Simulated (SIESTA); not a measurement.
## SnGeN2 under changes of volume

One of the cells (14.325 Å³/atom); the others are scaled copies at fixed shape and fractional positions:

```
CELL_PARAMETERS angstrom
-2.85161 3.90189 2.57482
2.85161 -3.90189 2.57482
2.85161 3.90189 -2.57482
ATOMIC_POSITIONS crystal
Sn 0.58059 0.94906 0.13153
Sn 0.81753 0.44906 0.86847
Ge 0.12030 0.00228 0.61802
Ge 0.38426 0.50228 0.38198
N 0.40362 0.40362 0.00000
N 0.40362 0.90362 0.50000
N 0.74922 0.64504 0.60418
N 0.04086 0.14504 0.39582
```

The cell comes from a database or a generator and needn't be the stable form of this composition.

- Program: SIESTA 5.4.2
- Functional: LDA
- Potentials or basis: PseudoDojo 0.4 standard (LDA files)
- Basis: DZP (energy shift 0.003 Ry; two zetas on semicore shells)
- Grid cutoff: 800 Ry
- Energy shift: 0.003 Ry
- k mesh: 5 × 5 × 5
- Occupations: fermi-dirac, width 0.05 eV
- Spin: no spin polarisation

| volume (Å³/atom) | energy over the lowest point (meV/atom) | pressure (GPa) | gap on the mesh (eV) | largest force (eV/Å) |
| --- | --- | --- | --- | --- |
| 13.465 | 5.36 | 4.8 | 0.95 | 0.896 |
| 13.752 | 0.00 | 1.3 | 1.01 | 0.657 |
| 14.038 | ? | ? | ? | ? |
| 14.325 | 6.12 | -4.5 | 1.06 | 0.233 |
| 14.611 | 16.39 | -6.9 | 1.07 | 0.158 |
| 14.898 | 30.78 | -9.1 | 1.02 | 0.199 |
| 15.184 | 48.82 | -11.0 | 0.92 | 0.308 |

Question: What does the run at 14.038 Å³/atom give?

Answer: Energy over the lowest point 0.46 meV/atom; pressure -1.8 GPa; gap on the mesh 1.04 eV; largest force 0.437 eV/Å.

Worked out: A Birch-Murnaghan fit of order 3 (a polynomial in V^(-2/3)) to the other rows has its minimum at 13.87 Å³/atom with B0 = V·E''(V) = 150 GPa and B' = 4.6 at fixed shape and positions, which overstates the stiffness. It gives 0.47 meV/atom at 14.038 Å³/atom, against the run's 0.46, and -dE/dV = -1.8 GPa, against -1.8. A parabola through the other rows of the gap, of slope 1.32 eV per unit of ln V there, gives 1.06 eV, against the run's 1.04.

Energies are extrapolated to zero smearing.

Caveats: spin-orbit coupling is left out, which moves the levels of the heavy elements; an odd mesh through Γ misses points on the zone boundary, where band edges often lie; the basis of atomic orbitals isn't converged, which shifts pressures, moduli and gaps.

Cost: 7 timed runs behind this (LDA single point; inputs of 8 atoms) took 3 to 3.6 min of wall time each (median 3 min), on one thread of Intel Xeon 6975P-C (Granite Rapids). Launch command of the longest: `siesta SnGeN2.fdf > SnGeN2.out 2>&1`. The hosts were shared with other jobs.
